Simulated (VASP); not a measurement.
Runs of VASP 6.6.1 on Te2Pd. Symmetry: P-3m1, No. 164, trigonal system. The conventional cell has a = 4.028 Å, b = 4.028 Å, c = 5.118 Å, α = 90.00°, β = 90.00°, γ = 120.00°. Pd (site symmetry -3m) has 6 Te at 2.65 Å as nearest neighbours. Around Te (site symmetry 3m) lie 3 Pd at 2.65 Å. 

```tsv
fixed moment (μB)	pressure (GPa)	moment (μB)	largest force (eV/Å)
0.75	(b)	0.75	0.92
0.13	5.1	0.13	0.80
-	5.1	0.00	0.80
0.63	(a)	0.63	0.90
```

Alike in all rows: task single point; level PBE+U; potentials or basis VASP PAW PBE potentials, release 64 (Pd, Te); spin collinear, typed start; Pd d U = 3.6 eV; cell as given; k mesh 6 × 6 × 4; cutoff (eV) 520; smearing fermi-dirac 0.1 eV.

Question: Estimate the missing entries.

Answer: (a) 5.5; (b) 5.6.

Caveats: the U is typed as a test and isn't derived for this compound; the total moment is fixed, so each spin has its own Fermi level (some runs).

Time and hardware: 4 timed runs behind this (PBE+U single point; inputs of 3 atoms) took 61 to 73 s of wall time each, on one MPI rank of Intel Xeon Platinum 8488C (Sapphire Rapids). Launch command: `mpirun -np 1 vasp_std > vasp.out`. The hosts were shared with other jobs.
